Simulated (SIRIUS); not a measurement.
# TaC (Fm-3m) in SIRIUS: reference runs

Aim: a first look at TaC with PBEsol, on the cell as given.

Everything below comes from runs of SIRIUS, more than one build. Logs are shortened: lines on timing, memory, paths and dates and some standing lists are left out, and cuts for length are marked. The log counts tension as positive stress, the text compression.

## 1. Starting point

It takes space group Fm-3m (No. 225, cubic). Conventional cell: a = 4.446 Å, b = 4.446 Å, c = 4.446 Å, α = 90.00°, β = 90.00°, γ = 90.00°. Ta (site symmetry m-3m) is surrounded by 6 C at 2.22 Å. C (site symmetry m-3m) has 6 Ta at 2.22 Å as nearest neighbours.

## 2. Single point, PBEsol

Input file sirius.json:

```json
{
  "control": {
    "processing_unit": "cpu",
    "verbosity": 2,
    "num_bands_to_print": 16,
    "print_forces": true,
    "print_stress": true
  },
  "parameters": {
    "electronic_structure_method": "pseudopotential",
    "xc_functionals": ["XC_GGA_X_PBE_SOL", "XC_GGA_C_PBE_SOL"],
    "gk_cutoff": 9.1,
    "pw_cutoff": 18.2,
    "ngridk": [10, 10, 10],
    "shiftk": [0, 0, 0],
    "smearing": "fermi_dirac",
    "smearing_width": 0.0018374661,
    "num_bands": 16,
    "num_mag_dims": 0,
    "num_dft_iter": 100,
    "energy_tol": 1e-08,
    "density_tol": 1e-06
  },
  "iterative_solver": {
    "type": "davidson",
    "min_tolerance": 1e-09,
    "tolerance_scale": [0.1, 0.25]
  },
  "mixer": {
    "type": "anderson",
    "beta": 0.7,
    "max_history": 8
  },
  "settings": {
    "tol_ne": 1e-10,
    "pseudo_grid_cutoff": 6.5
  },
  "unit_cell": {
    "lattice_vectors": [
      [0.0, 0.707106781187, 0.707106781187],
      [0.707106781187, 0.0, 0.707106781187],
      [0.707106781187, 0.707106781187, 0.0]
    ],
    "lattice_vectors_scale": 5.9409148474,
    "atom_coordinate_units": "lattice",
    "atom_types": ["Ta", "C"],
    "atom_files": {
      "C": "C.json",
      "Ta": "Ta.json"
    },
    "atoms": {
      "Ta": [
        [0.0, 0.0, 0.0]
      ],
      "C": [
        [0.5, 0.5, 0.5]
      ]
    }
  }
}
```

Potentials or basis: PseudoDojo 0.4.1 PBEsol standard (scalar relativistic).

On the command line:

```sh
> upf_to_json C.upf
> upf_to_json Ta.upf
> OMP_NUM_THREADS=1 sirius.scf --input=sirius.json --output=out.json --task=0
```

Output:

```text
[info] SIRIUS version : 7.10.0
[info] number of MPI ranks           : 1
[info] MPI grid                      : 1 1
[info] maximum number of OMP threads : 1
[fft] FFT context for density and potential
[fft] =====================================
[fft]   comm size                             : 1
[fft]   plane wave cutoff                     : 18.2
[fft]   grid size                             : 40 40 40   total : 64000
[fft]   grid limits                           : -19 20   -19 20   -19 20
[fft]   number of G-vectors within the cutoff : 7545
[fft]   local number of G-vectors             : 7545
[fft]   number of G-shells                    : 438
[fft] FFT context for coarse grid
[fft] =====================================
[fft]   comm size                             : 1
[fft]   plane wave cutoff                     : 18.2
[fft]   grid size                             : 40 40 40   total : 64000
[fft]   grid limits                           : -19 20   -19 20   -19 20
[fft]   number of G-vectors within the cutoff : 7545
[fft]   local number of G-vectors             : 7545
[fft]   number of G-shells                    : 438
[unit cell] lattice vectors
[unit cell]   a1 :       0.0000000000      4.2008611751      4.2008611751
[unit cell]   a2 :       4.2008611751      0.0000000000      4.2008611751
[unit cell]   a3 :       4.2008611751      4.2008611751      0.0000000000
[unit cell] reciprocal lattice vectors
[unit cell]   b1 :      -0.7478449115      0.7478449115      0.7478449115
[unit cell]   b2 :       0.7478449115     -0.7478449115      0.7478449115
[unit cell]   b3 :       0.7478449115      0.7478449115     -0.7478449115
[unit cell] unit cell volume :       148.26716546 [a.u.^3]
[unit cell] 1/sqrt(omega)    :         0.08212540
[unit cell] MT volume        :         0.00000000 ( 0.00%)
[unit cell] IT volume        :       148.26716546 (100.00%)
[unit cell] number of atom types : 2
[unit cell] type id : 0 symbol : Ta mt_radius :  14.310000 num_atoms : 1
[unit cell] type id : 1 symbol :  C mt_radius :  12.470000 num_atoms : 1
[unit cell] total number of atoms : 2
[unit cell] number of symmetry classes : 2
[unit cell] number of PAW atoms : 0
[... 335 lines left out ...]
[diagonalize] ik:   43   -1.793192   -0.577787   -0.565932   -0.564636    0.273201    0.552996    0.556214    0.609780    0.693180    0.869015    0.870410    0.882603    0.984318    1.065960    1.171095    1.335452
[diagonalize] ik:   44   -1.793340   -0.574836   -0.568589   -0.562669    0.298990    0.501663    0.547029    0.563573    0.751752    0.822784    0.881153    0.912814    1.013115    1.142550    1.184392    1.237167
[diagonalize] ik:   45   -1.793248   -0.573607   -0.570625   -0.563524    0.301119    0.507399    0.545779    0.559015    0.783977    0.788061    0.880193    0.939293    0.976829    1.183879    1.194017    1.231002
[diagonalize] ik:   46   -1.793192   -0.574181   -0.569654   -0.564859    0.292861    0.544466    0.545675    0.548252    0.754881    0.822633    0.882860    0.908374    0.971751    1.164920    1.197107    1.257450
[find] Charges and magnetic moments
[find] --------------------------------------------------------------------------------
[find] total charge          : 17.000000
[find] Energy
[find] --------------------------------------------------------------------------------
[find] valence_eval_sum               :      -2.45210691
[find] <rho|V^{XC}>                   :     -12.59256746
[find] <rho|E^{XC}>                   :     -16.87415089
[find] <mag|B^{XC}>                   :       0.00000000
[find] <rho|V^{H}>                    :      14.36293644
[find] one-electron contribution      :      -4.22247589 (Ha),      -8.44495179 (Ry)
[find] hartree contribution           :       7.18146822
[find] xc contribution                :     -16.87415089
[find] ewald contribution             :     -57.22229703
[find] PAW contribution               :       0.00000000
[find] smearing (-TS)                 :      -0.00008818
[find] SCF correction                 :      -0.00000075
[find] Total energy                   :     -71.13745634 (Ha),    -142.27491268 (Ry)
[find] Free energy (E-TS)             :     -71.13754453 (Ha),    -142.27508905 (Ry)
[find] band gap (eV)                  :       0.00000000
[find] Efermi                         :       0.72768654
[find] iteration : 13, RMS : 5.870207508370e-07, energy difference : -5.236699962552e-11
[find] Hartree energy of density residual : 2.760598493415e-11
[find] bands are converged : true
[find] iterative solver converged : true
[find] converged after 14 SCF iterations!
[find] Charges and magnetic moments
[find] --------------------------------------------------------------------------------
[find] total charge          : 17.000000
[find] Energy
[find] --------------------------------------------------------------------------------
[find] valence_eval_sum               :      -2.45210691
[find] <rho|V^{XC}>                   :     -12.59256746
[find] <rho|E^{XC}>                   :     -16.87415089
[find] <mag|B^{XC}>                   :       0.00000000
[find] <rho|V^{H}>                    :      14.36293644
[find] one-electron contribution      :      -4.22247589 (Ha),      -8.44495179 (Ry)
[find] hartree contribution           :       7.18146822
[find] xc contribution                :     -16.87415089
[find] ewald contribution             :     -57.22229703
[find] PAW contribution               :       0.00000000
[find] smearing (-TS)                 :      -0.00008818
[find] SCF correction                 :      -0.00000075
[find] Total energy                   :     -71.13745634 (Ha),    -142.27491268 (Ry)
[find] Free energy (E-TS)             :     -71.13754453 (Ha),    -142.27508905 (Ry)
[find] band gap (eV)                  :       0.00000000
[find] Efermi                         :       0.72768654
[ground_state] === stress tensor components [kbar] ===
[ground_state] === stress_kin ===
[ground_state] -28098.224806   -0.000000   -0.000000
[ground_state]    -0.000000-28098.224806    0.000000
[ground_state]    -0.000000    0.000000-28098.224806
[ground_state] === stress_har ===
[ground_state] -4750.120304   -0.000000    0.000000
[ground_state]    -0.000000-4750.120304    0.000000
[ground_state]     0.000000    0.000000-4750.120304
[ground_state] === stress_ewald ===
[ground_state] 37849.195552    0.000000    0.000000
[ground_state]     0.00000037849.195552   -0.000000
[ground_state]     0.000000   -0.00000037849.195552
[ground_state] === stress_vloc ===
[ground_state]  -184.958670   -0.000000    0.000000
[ground_state]    -0.000000 -184.958670    0.000000
[ground_state]     0.000000    0.000000 -184.958670
[ground_state] === stress_xc ===
[ground_state] -8388.161150   -0.000000    0.000000
[ground_state]    -0.000000-8388.161150    0.000000
[ground_state]     0.000000    0.000000-8388.161150
[ground_state] === stress_core ===
[ground_state] 16139.871382    0.000000   -0.000000
[ground_state]     0.00000016139.871382   -0.000000
[ground_state]    -0.000000   -0.00000016139.871382
[ground_state] === stress_nonloc ===
[ground_state] -12551.171880   -0.000000    0.000000
[ground_state]    -0.000000-12551.171880    0.000000
[ground_state]     0.000000    0.000000-12551.171880
[ground_state] === stress_us_nl ===
[ground_state] -12551.171880   -0.000000    0.000000
[ground_state]    -0.000000-12551.171880    0.000000
[ground_state]     0.000000    0.000000-12551.171880
[ground_state] === stress_total ===
[ground_state]    16.430125   -0.000000   -0.000000
[ground_state]    -0.000000   16.430125   -0.000000
[ground_state]    -0.000000   -0.000000   16.430125
[ground_state] ==== total Forces in Ha/bohr =====
[ground_state] atom:    0, force:       0.0000000      0.0000000      0.0000000
[... 14 lines left out ...]
[ground_state] atom:    0, force:       0.0000000      0.0000000      0.0000000
[ground_state] atom:    1, force:       0.0000000      0.0000000      0.0000000
[~DFT_ground_state] local op. applied: 24032
[~DFT_ground_state] evp. work count: 6169.09
[~DFT_ground_state] number of iterative solver steps: 1674
```

It took 36 s on 1 thread of Arm Neoverse V2, shared host; peak memory 0.36 GiB.

What came out:

- Free energy: -1935.7512 eV
- Pressure: -1.6 GPa
- Band gap on the k mesh: none (metal or under the smearing width)

Spin-orbit coupling is left out, which matters for the levels of Ta.

## 3. Single point, PBEsol

sirius.json: that of step 2 with these lines changed.

```diff
@@ -25,4 +25,3 @@
     "type": "davidson",
-    "min_tolerance": 1e-09,
-    "tolerance_scale": [0.1, 0.25]
+    "min_tolerance": 1e-10
   },
@@ -47,4 +46,4 @@
     "atom_files": {
-      "C": "C.json",
-      "Ta": "Ta.json"
+      "Ta": "Ta.json",
+      "C": "C.json"
     },
```

Potentials or basis: PseudoDojo 0.4.1 PBEsol standard (scalar relativistic).

On the command line:

```sh
> upf_to_json Ta.upf
> upf_to_json C.upf
> OMP_NUM_THREADS=1 sirius.scf --input=sirius.json --output=out.json --task=0
```

Run time: 18 s. Hardware: 1 thread of AMD EPYC 9R45 (Zen 5), shared host; peak memory 0.27 GiB.

The run converged. Its results:

```yaml
Free_energy: -1935.7512 eV
Pressure: -1.6 GPa
Band_gap_on_the_k_mesh: none (metal or under the smearing width)
```
